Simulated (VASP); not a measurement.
**TlBr (strained database structure): one r²SCAN single-point calculation in two programs**

```yaml
crystal:
  lattice:
    - [0.00000, 3.36838, 3.36838]
    - [3.36838, 0.00000, 3.36838]
    - [3.36838, 3.36838, 0.00000]
  atoms:
    - { symbol: Tl, position: [0.00000, 0.00000, 0.00000] }
    - { symbol: Br, position: [0.50000, 0.50000, 0.50000] }
```

Datasets and cutoffs are each program's own. VASP's cell holds 20 valence electrons and the unnamed code's 20. The unnamed code's stress includes a Pulay correction; VASP's doesn't.

Cutoffs: 520 eV in VASP, 500 eV in the unnamed code. k meshes: 6×6×6 and 6×6×6.

```csv
,VASP,unnamed code
gap between bands v and c,2.60 eV,2.59 eV
least direct gap,2.60 eV,2.59 eV
pressure,-0.5 GPa,-0.4 GPa
```

Band v is the last that the valence electrons fill when counted band by band, and c is the next. Levels in eV from the top of v, the unnamed code:

| point | v−1 | v | c | c+1 |
| --- | --- | --- | --- | --- |
| Γ | -1.58 | -1.58 | 6.62 | 6.62 |
| X | -2.08 | -2.08 | 5.54 | 6.24 |
| K | -1.85 | -1.28 | 4.54 | 5.41 |
| L | -1.45 | 0.00 | 2.59 | 4.63 |
| W | -2.48 | -0.83 | 4.37 | 5.39 |

VASP:

```
point    v−1      v     c   c+1
    Γ  -1.57  -1.57  6.63  6.63
    X  -2.07  -2.07  5.54  6.25
    K  -1.84  -1.28  4.54  5.41
    L  -1.44   0.00  2.60  4.64
    W  -2.47  -0.82  4.38  5.39
```

Timing: the r2SCAN single point behind this (2 atoms in its input) took 63 s (wall time) on one MPI rank of Intel Xeon Platinum 8488C. Launch command: `mpirun -np 1 vasp_std`. The host was shared, so the time is rough.
